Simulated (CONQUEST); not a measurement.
**GaP under changes of volume**

One of the cells (20.240 Å³/atom); the others are scaled copies at fixed shape and fractional positions:

```
CELL_PARAMETERS angstrom
3.85409 0.00000 0.00000
0.00000 3.85409 0.00000
0.00000 0.00000 5.45050
ATOMIC_POSITIONS crystal
Ga 0.00000 0.00000 0.00000
Ga 0.50000 0.50000 0.50000
P 0.00000 0.50000 0.25000
P 0.50000 0.00000 0.75000
```

| Property | Result |
| --- | --- |
| Program | CONQUEST 1.3 |
| Functional | PBEsol |
| Potentials or basis | PseudoDojo NC PBEsol, DZP, grid of 36 × 36 × 60 points |
| k mesh | 7 × 7 × 5 |
| Occupations | fermi-dirac, width 0.05 eV |
| Spin | no spin polarisation |

```csv
volume (Å³/atom),energy over the lowest point (meV/atom),pressure (GPa),gap on the mesh (eV)
19.026,24.96,6.5,1.31
19.431,11.58,4.2,1.35
19.836,3.47,2.2,1.39
20.240,0.00,0.4,1.42
20.645,1.14,-1.3,1.46
21.050,6.52,-2.8,1.49
21.455,?,?,?
```

**Question.** What does the run at 21.455 Å³/atom give?

**Answer.** Energy over the lowest point 15.17 meV/atom; pressure -4.1 GPa; gap on the mesh 1.32 eV.

Worked out: A Birch-Murnaghan fit of order 3 (a polynomial in V^(-2/3)) to the other rows has its minimum at 20.34 Å³/atom with B0 = V·E''(V) = 89 GPa (rough, since the energies scatter). It gives 15.87 meV/atom at 21.455 Å³/atom, against the run's 15.17, and -dE/dV = -4.5 GPa, against -4.1. A straight line through the other rows of the gap, of slope 1.78 eV per unit of ln V, extrapolates to 1.53 eV, against the run's 1.32.

Energies are extrapolated to zero smearing.

Caveats: an odd mesh through Γ misses points on the zone boundary, where band edges often lie; the basis of atomic orbitals isn't converged, which shifts pressures, moduli and gaps; the run breaks the cell's symmetry a little (some runs). Spin-orbit coupling on Ga is left out.

Run times: 7 timed runs behind this (PBEsol equation of state) took 76 to 85 s of wall time each (median 79 s), on one thread of Intel Xeon Platinum 8259CL (Skylake/Cascade Lake). Launch command: `Conquest`. The hosts were shared, so the times are rough.
